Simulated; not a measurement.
input.yaml

```yaml
crystal:
  lattice:
    - [-0.0932197, 3.1816904, 3.2632012]
    - [3.0612904, 0.0271803, 3.1428012]
    - [3.0884707, 3.0884707, 0.0]
  atoms:
    - { symbol: Sn, position: [-0.0488530828, 0.0660586091, -0.0086027631] }
    - { symbol: Se, position: [0.5488530828, 0.4339413909, 0.5086027631] }
basis:
  ecutwfc: 420
kpoints:
  mp_grid: { grid: [10, 10, 10] }
hamiltonian:
  xc: pbe
scf:
  occupations: { method: gaussian, width: 0.05 }
output:
  forces: true
  stress: true
  eigenvalues: true
```

It can be run as
```bash
dft run input.yaml --threads 1 --pin off --backend cpu --events-out ev --progress --plain --runs-dir out  # memory cap (--max-ram) not shown
```

These are results of an electronic-structure code, DFT PBE, scalar-relativistic, plane waves, PAW, not measurements.

Part of what the program printed, abridged (iterations and final results):

```
SCF iter   1: F=—  HF=-11494.039743 eV  |F-HF|=—  |Δ(HF+E_count)|=         —  Δρ=1.12e-3  dr2=8.16e-4  ethr=1.77e-3  ⟨swp⟩=6.0  Hψ=26725  notcnv=0
SCF iter   2: F=—  HF=-11494.038668 eV  |F-HF|=—  |Δ(HF+E_count)|=   1.08e-3  Δρ=6.68e-4  dr2=2.24e-4  ethr=2.72e-6  ⟨swp⟩=2.3  Hψ=10677  notcnv=0
SCF iter   3: F=—  HF=-11494.038680 eV  |F-HF|=—  |Δ(HF+E_count)|=   1.24e-5  Δρ=2.85e-4  dr2=3.14e-5  ethr=7.45e-7  ⟨swp⟩=2.0  Hψ=8177  notcnv=0
SCF iter   4: F=—  HF=-11494.038719 eV  |F-HF|=—  |Δ(HF+E_count)|=   3.88e-5  Δρ=1.04e-4  dr2=1.02e-5  ethr=1.05e-7  ⟨swp⟩=3.0  Hψ=9588  notcnv=0
SCF iter   5: F=—  HF=-11494.038720 eV  |F-HF|=—  |Δ(HF+E_count)|=   5.73e-7  Δρ=3.88e-5  dr2=8.72e-7  ethr=3.38e-8  ⟨swp⟩=2.0  Hψ=6768  notcnv=0
SCF iter   6: F=-11494.038720 eV  HF=-11494.038720 eV  |F-HF|=9.82e-9  |Δ(HF+E_count)|=   3.18e-7  Δρ=9.35e-6  dr2=5.13e-8  ethr=3.33e-10  ⟨swp⟩=3.5  Hψ=23572  notcnv=0
SCF 1 converged in 6 iterations: F = -11494.038720 eV  dr2 = 5.13e-8
SCF converged after 6 iterations
Free energy (F): -11494.038720 eV
Harris-Foulkes:  -11494.038720 eV  (|F-HF|=9.82e-9)
Internal energy: -11494.038720 eV  (E = F + TS)
E sigma→0 (E₀):  -11494.038720 eV
Entropy (-TS):    0.000000 eV ( 0.000 meV/atom)
Fermi energy:    7.367344 eV
--- Per-component energies (eV) ---
  E_band       = -525.042362
  E_kinetic    = 301.728413
  E_local      = -3602.799833  (includes V_loc(G=0)·N_el)
  E_nonlocal   = -628.609104
  E_hartree    = 1864.376706
  E_xc         = -486.627839
  E_vxc        = -193.501266  (∫ρ·V_xc dr)
  E_paw        = -6044.047054  (= ΣΔE_a)
  E_vpaw       = -130.618248  (= ΣTr[D̂ρ^β])
  E_aug_tail   = -0.000592  (compensation charges beyond the density's cutoff)
  E_ewald      = -2898.059417
  E_smearing   =  0.000000  (= −TS)
--- Forces (eV/Å), atoms counted from 1 ---
  atom   1  Sn    -0.29999870     0.29999870    -0.09303962
  atom   2  Se     0.29994043    -0.29994043     0.09304400
--- Stress (GPa, compression-positive) ---
       -0.259353      -0.693142       0.595670
       -0.693142      -0.259353      -0.595670
        0.595669      -0.595669      -3.732024
  P = ⅓ Tr σ = -1.4169 GPa (-14.169 kbar)
--- Band table (eV; the first three rows and the last of 282) ---
  k-point 0: bands = ["-40.2041", "-40.2025", "-40.1862", "-40.1701", "-40.1672", "-14.3017", "-14.2891", "-14.2878", "-14.2654", "-14.2583", "-6.0390", "1.9750", "4.9211", "5.2403", "5.8111", "10.0560", "10.4221", "11.4997", "13.4630"]
  k-point 1: bands = ["-40.2041", "-40.2025", "-40.1862", "-40.1701", "-40.1672", "-14.3014", "-14.2887", "-14.2876", "-14.2663", "-14.2575", "-5.9812", "1.6920", "5.0016", "5.2982", "5.8527", "9.8216", "10.4184", "11.1397", "13.2671"]
  k-point 2: bands = ["-40.2041", "-40.2025", "-40.1862", "-40.1701", "-40.1672", "-14.3010", "-14.2880", "-14.2868", "-14.2684", "-14.2555", "-5.8200", "1.0554", "5.0452", "5.3973", "6.0807", "9.2557", "10.1961", "10.5290", "13.0646"]
  k-point 281: bands = ["-40.2041", "-40.2024", "-40.1862", "-40.1701", "-40.1672", "-14.3140", "-14.2810", "-14.2779", "-14.2617", "-14.2609", "-5.2748", "1.2450", "2.7359", "3.9353", "4.7100", "9.4094", "12.0824", "12.3212", "13.5899"]
```

The run converged.

Cost: the PBE single point behind this (2 atoms in its input) took 30 s on one thread (processor not recorded). The program was a development build.
